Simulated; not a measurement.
Calculated gradients around a point defect for CaO with Cs replacing Ca

Defect: Cs replacing Ca, cell charge -1, 54 atoms; a supercell of CaO (rock salt type, Fm-3m) built from an entry of the Crystallography Open Database (COD), with the ions relaxed around the defect (PBE).

Space group Fm-3m (No. 225); a = 14.4390 Å.

| site | Wyckoff | site symmetry | x | y | z |
| --- | --- | --- | --- | --- | --- |
| Cs | 4a | m-3m | 0.0000 | 0.0000 | 0.0000 |
| Ca2 | 48h | m.m2 | 0.1672 | 0.1672 | 0.0000 |
| Ca5 | 32f | .3m | 0.3338 | 0.1662 | 0.1662 |
| Ca15 | 24e | 4m.m | 0.5000 | 0.5000 | 0.3359 |
| O28 | 32f | .3m | 0.1667 | 0.1667 | 0.1667 |
| O30 | 24e | 4m.m | 0.5000 | 0.5000 | 0.1848 |
| O32 | 48i | m.m2 | 0.5000 | 0.3326 | 0.3326 |
| O41 | 4b | m-3m | 0.5000 | 0.5000 | 0.5000 |

One atom of each set is listed; the run and its k-mesh use a cell of 54 atoms with edges of 10.21, 10.21, 10.21 Å.

The numbers come from a DFT calculation (PBE, plane waves and PAW, scalar-relativistic, 420 eV cutoff, Γ-centred 2×2×2 k-points, Fermi–Dirac smearing 0.01 eV, cell charge -1).

C_Q = eQV_zz/h, which is 24.18 MHz for Q = 1 b and V_zz = 10²¹ V/m²; η = (V_xx − V_yy)/V_zz.

Moments used: Q(133Cs) = -3.430 mb; Q(17O) = -25.58 mb; Q(43Ca) = -40.80 mb.

(1) What gradients do the nuclei at and around the defect feel?

## Answers

(1) The run is not spin-polarised.

```tsv
site	atoms alike	distance (Å)	to the next image (Å)	V_zz (10²¹ V/m²)	η	C_Q (MHz)
Cs	1	0.00	10.21	0.00	–	0
O30	6	2.67	8.53	-4.09	0.00	2.53
Ca2	12	3.41	6.80	-1.44	0.72	1.42
O28	8	4.17	7.22	0.30	0.00	-0.187
Ca15	6	4.85	7.60	-3.80	0.00	3.75
O32	12	5.38	5.38	-0.82	0.08	0.505
Ca5	8	5.89	5.89	0.13	0.00	-0.126
O41	1	7.22	7.22	0.00	–	0
```

In the pure host every site is cubic and has no gradient, so all of these come from the defect and its images.

The impurity has 6 O at 2.67 Å.

The defect repeats with the cell of 54 atoms, so it feels its images. O32, Ca5 and O41 lie about as near to a second image as to the first, so V_zz and η there (zeros too) aren't those beside a lone defect. The relaxation keeps the site symmetry m-3m of the start, so the impurity can't leave its site; a start off the site could end lower. A uniform background compensates the cell's charge. Without spin–orbit coupling (the program notes it for Cs) the gradients can shift by some per cent, and by up to a factor of two, as the program warns.

Time and hardware: the run behind this (54 atoms in its input) took 4.4 min (wall time) on one thread of Arm Neoverse V1, with a peak memory of 1.6 GiB. Command: `dft run input.yaml --threads 1 --pin off --max-ram 3072MiB --backend cpu --events-out ev --progress --plain --runs-dir out`. The machine was shared with other jobs. The program was a development build.
